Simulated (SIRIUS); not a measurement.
The system is TiAu.

```
CELL_PARAMETERS angstrom
3.25400 0.00000 0.00000
0.00000 3.25400 0.00000
0.00000 0.00000 3.25400
ATOMIC_POSITIONS crystal
Au 0.00000 0.00000 0.00000
Ti 0.50000 0.50000 0.50000
```

Measurements of this composition are mostly on another form, of space group No. 51.

- Program: SIRIUS 7.10.0
- Task: single point
- Functional: PBE
- Potentials or basis: PseudoDojo 0.4.1 PBE standard (scalar relativistic)
- Cutoff: 1152 eV
- Density cutoff: 4606 eV
- k mesh: 8 × 8 × 8
- Occupations: fermi-dirac, width 0.05 eV
- Spin: no spin polarisation

On this cell: pressure 1.1 GPa; largest force zero by symmetry; band gap on the k mesh none (metal or under the smearing width).

The same run follows on a disturbed copy (atoms moved at random, drawn with an rms of 0.05 Å):

```
Au Ti
1.0
     3.25400    0.00000    0.00000
     0.00000    3.25400    0.00000
     0.00000    0.00000    3.25400
Au Ti
1 1
Direct
  0.00425 0.98622 0.00739
  0.50773 0.50290 0.50176
```

Question: What changes?

Answer: The energy (extrapolated to zero smearing) moves by +2.3 meV/atom; pressure 1.3 GPa; largest force 0.160 eV/Å; band gap on the k mesh none (metal or under the smearing width).

Forces in eV/Å, atoms in the order of the input:
```
Au   0.032  0.148 -0.051
Ti  -0.032 -0.148  0.051
```

Stress tensor (GPa, compression positive):
```
 1.27  0.03 -0.01
 0.03  1.23 -0.05
-0.01 -0.05  1.26
```

Time and hardware: of two timed runs behind this (PBE single point; inputs of 2 atoms), the shorter needed 59 s of wall time and the longer 8.3 min, on one thread of Arm Neoverse V1 or Arm Neoverse V2. The hosts were shared with other jobs.
